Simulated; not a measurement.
## Sensitivity of the gradients in Li2SnH6O6 to the input

Cell: a Materials Project structure (computed, not necessarily an observed phase), atoms as given.

Space group P2_1/c (No. 14); a = 5.2310, b = 5.6332, c = 10.0886 Å, β = 114.10°.

```
site  Wyckoff  site symmetry       x       y       z
  Li       4e              1  0.0636  0.7305  0.6581
  Sn       2b             -1  0.5000  0.0000  0.0000
  H7       4e              1  0.0033  0.8225  0.8794
 H11       4e              1  0.3331  0.4207  0.0626
 H15       4e              1  0.5584  0.7530  0.2309
 O19       4e              1  0.1140  0.9064  0.8342
 O23       4e              1  0.2561  0.2584  0.0488
 O27       4e              1  0.4139  0.7544  0.1308
```

One atom of each set is listed.

Reference run. Method: Kohn–Sham DFT, PBE, plane waves and PAW, scalar-relativistic, 420 eV cutoff, Γ-centred 4×4×3 k-points, Fermi–Dirac smearing 0.02 eV.

(1) The input is changed as follows: `scf.occupations`: {method: fermi_dirac, width: 0.02} → {method: gaussian, width: 2.0}; `scf.max_iter`: not typed → 75. What happens to V_zz (10²¹ V/m²) and η?

Answers

(1) 

```
site  V_zz reference  η reference  V_zz changed  η changed
  Li            0.15         0.38          0.15       0.38
  Sn            3.98         0.30          3.98       0.28
  H7            3.28         0.07          3.28       0.06
 H11            3.55         0.04          3.55       0.04
 H15            3.67         0.06          3.68       0.06
 O19           10.01         0.87          9.87       0.82
 O23           10.25         0.74         10.04       0.69
 O27           10.73         0.88         10.55       0.82
```

The largest change of V_zz is on O23, from 10.25 to 10.04. The whole tensor moves most on O27, by 0.53 along its most changed direction. In per cent, |V_zz| changes by 0 on Sn, 0 on H, -2 to -1 on O (all sites that start above 0.5). SCF iterations: 7 and 6. The changed input holds a smearing of electronvolts, so its numbers aren't properties of the crystal.

On the reference run: Without spin–orbit coupling (the program notes it for Sn) the gradients can shift by some per cent, and by up to a factor of two, as the program warns. With these PAW files V_zz is typically within 2 to 3 % of all-electron values, but misses above 10 % occur on Li.

Cost: of two timed runs behind this (inputs of 30 atoms), the shorter took 60 s of wall time and the longer 68 s, on one thread of Arm Neoverse V1. Launch command: `dft run input.yaml --threads 1 --pin off --max-ram 2560MiB --backend cpu --events-out ev --progress --plain --runs-dir out`. The hosts were shared, and the program was a development build.
